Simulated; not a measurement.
## YTe (Fm-3m): electronic heat capacity and spin susceptibility from the density of states

All numbers below come from an electronic-structure code, DFT PBE, scalar-relativistic, plane waves, PAW.

Cutoff 420 eV; k points 12×12×12 on the computed 2-atom cell (Γ-centred); Gaussian smearing, width 0.10 eV; no spin polarisation.

Relaxed cell: Fm-3m, a = 6.168 Å, b = 6.168 Å, c = 6.168 Å, α = 90.00°, β = 90.00°, γ = 90.00°, 2 atoms in the primitive cell. Whether it is the stable form of this composition wasn't checked.

The density of states at the Fermi level is 1.228 states/eV in the cell of 2 atoms (1 formula unit; both spins, tetrahedra on a 18×18×18 mesh).

What Sommerfeld coefficient and Pauli susceptibility does this give?

Per formula unit N(E_F) = 1.228 states/eV. γ = (π²/3) k_B² N(E_F) N_A = 2.357 mJ/(mol K²) per state/eV, so γ = 2.9 mJ/(mol K²), a mole of formula units. χ_P = μ_B² N(E_F) N_A = 3.23×10⁻⁵ emu/mol per state/eV gives 4.0×10⁻⁵ emu/mol. This is the bare band result: a measured γ of the same phase is as a rule larger by a factor 1 + λ from phonons and spin fluctuations, the spin part of χ is larger by the Stoner factor, and a measured χ also holds orbital and core terms. N(E_F) at one energy is sensitive to the mesh where the density of states has sharp peaks.

Spin-orbit coupling is left out, which matters for the bands of heavy elements.

Cost: 1 run of about 0.35 core-minutes, on Arm Neoverse V1 (shared hosts).